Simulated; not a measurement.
**SCF questions for Al**

Al is taken as a measured crystal structure (space group Fm-3m), 1 atom in the cell. Source: COD entry 9012428; the sample's temperature and pressure aren't taken into account, and it need not be the stable phase.

```yaml
crystal:
  lattice:
    - [0.00000, 2.02065, 2.02065]
    - [2.02065, 0.00000, 2.02065]
    - [2.02065, 2.02065, 0.00000]
  atoms:
    - { symbol: Al, position: [0.00000, 0.00000, 0.00000] }
```

Atoms are numbered from 1 in the order listed.

Computed with DFT, PBE, PAW, plane waves, scalar-relativistic in a development build ahead of 0.2.0.

* Plane-wave cutoff: 420 eV
* k-point mesh: 10×10×10 (Γ-centred)
* Occupations: Fermi–Dirac smearing, 0.1 eV
* Spin: off

The starting density is a sum of atomic densities corrected by a trained network, so it is already close to self-consistency.

Default run: converged in 6 iterations, with no gap on the k-mesh. The search for lower states is off, and runs that name a mixer don't switch to direct minimisation.

Outcome with Gaussian smearing, width 0.3 eV (limit 80 iterations)?

Converged in 6 iterations: free energy shifted by -4.0 meV/atom, zero-width estimate shifted by -0.9 meV/atom.

Outcome with Fermi–Dirac smearing, width 0.05 eV (limit 80 iterations)?

Converged in 6 iterations: free energy shifted by +8.7 meV/atom, zero-width estimate shifted by +2.1 meV/atom, pressure -0.1 GPa against 0.0.

What happens with linear mixing, β 0.7, no preconditioner (limit 80 iterations)?

Converged in 4 iterations: the same free energy.

Change to fixed occupations (limit 80 iterations). Does it converge, and to what?

Input refused. inconsistent input (scf.occupations.method, magnetization): a σ = 0 step fill (method: fixed, or a smearing width below the step floor) cannot realise an odd electron count (3) without a locked total moment — the per-k integer fill puts the same N_el/2 bands in each spin channel; [...]

Rank these settings by the iterations they needed, fewest first.
A. 2 bands beyond the filled ones
B. linear mixing, β 0.7, no preconditioner
C. Anderson, β 0.02, history 8, no preconditioner

B (4), C (5), A (6).

Run times: 6 of the runs behind this needed 0.22 to 0.24 s of wall time each (median 0.23 s), on 2 threads of Arm Neoverse V2. Launch command: `dft run input.yaml --threads 2 --pin off --max-ram 5120MiB --backend cpu --events-out ev --progress --plain --runs-dir out`. The hosts were shared with other jobs.
